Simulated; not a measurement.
InGaAg2S4 (I-4) from a database structure, relaxed with r2SCAN. It is tetragonal, I-4 (No. 82); a = 5.818 Å, c = 10.891 Å in the conventional setting, 23.04 Å³ an atom. In is surrounded by 4 S at 2.48 Å; Ga is surrounded by 4 S at 2.29 Å; Ag is surrounded by 4 S at 2.57 Å; Ag is surrounded by 4 S at 2.55 Å; S is surrounded by 1 Ga at 2.29 Å and 1 In at 2.48 Å and 2 Ag at 2.55–2.57 Å.

```cif
data_structure
_symmetry_space_group_name_H-M 'I-4'
_symmetry_Int_Tables_number 82
_cell_length_a 5.8180
_cell_length_b 5.8180
_cell_length_c 10.8911
_cell_angle_alpha 90.000
_cell_angle_beta 90.000
_cell_angle_gamma 90.000
_cell_volume 368.66
loop_
_atom_site_label
_atom_site_type_symbol
_atom_site_symmetry_multiplicity
_atom_site_Wyckoff_symbol
_atom_site_fract_x
_atom_site_fract_y
_atom_site_fract_z
_atom_site_occupancy
In1 In 2 b 0.50000 0.50000 0.00000 1
Ga1 Ga 2 c 0.00000 0.50000 0.25000 1
Ag1 Ag 2 d 0.50000 0.00000 0.25000 1
Ag2 Ag 2 a 0.00000 0.00000 0.00000 1
S1 S 8 g 0.22455 0.26535 0.36838 1
```

4 runs of a plane-wave code on this cell differ in the functional (and in the settings that go with it). Levels are in eV from each run's valence top; v1 is the last filled band, c1 the first empty one.

Run A, mean stress +0.3 GPa (compression positive):
```tsv
point	v2	v1	c1	c2
Γ	-0.19	0.00	2.48	4.55
X	-0.52	-0.49	3.89	4.12
P	-0.73	-0.57	4.17	4.38
N	-0.95	-0.37	4.43	5.35
```

Run B, mean stress 0.0 GPa (compression positive):
```tsv
point	v2	v1	c1	c2
Γ	-0.21	0.00	1.17	3.19
X	-0.46	-0.42	2.46	2.69
P	-0.64	-0.50	2.74	2.93
N	-0.85	-0.30	2.95	3.82
```

Run C, mean stress +1.8 GPa (compression positive):
```tsv
point	v2	v1	c1	c2
Γ	-0.20	0.00	0.73	2.90
X	-0.46	-0.42	2.06	2.29
P	-0.64	-0.50	2.34	2.55
N	-0.84	-0.30	2.55	3.43
```

Run D, mean stress +0.5 GPa (compression positive):
```tsv
point	v2	v1	c1	c2
Γ	-0.19	0.00	1.83	3.86
X	-0.51	-0.48	3.19	3.43
P	-0.71	-0.55	3.47	3.69
N	-0.92	-0.35	3.72	4.63
```

**Question.** Match the runs to PBE, r2SCAN, HSE06, PBE0.

**Answer.** A is PBE0, B is r2SCAN, C is PBE, D is HSE06. In order of the gap: PBE 0.73, r2SCAN 1.17, HSE06 1.83, PBE0 2.48 eV. The stress vanishes for r2SCAN, which relaxed the cell.

Calculated for a static, non-magnetic cell.

Spin-orbit coupling is left out.

The program warns that its thresholds are loose for a hybrid's stress.

Wall-clock times with 8 atoms in the input: PBE band structure, 32 s; PBE relaxation, 34 s; r2SCAN single point, 38 s; r2SCAN relaxation, 2.3 min; PBE0 single point, 6 min; HSE06 single point, 6.3 min. They ran on 4 threads of Arm Neoverse N1. Launch command: `dft run input.yaml --threads 4 --pin off --max-ram 5529MiB --backend cpu --events-out ev --progress --plain --runs-dir out`. Each time covers all that its run computed. The hosts were shared, so the times are rough. The program was a development build.
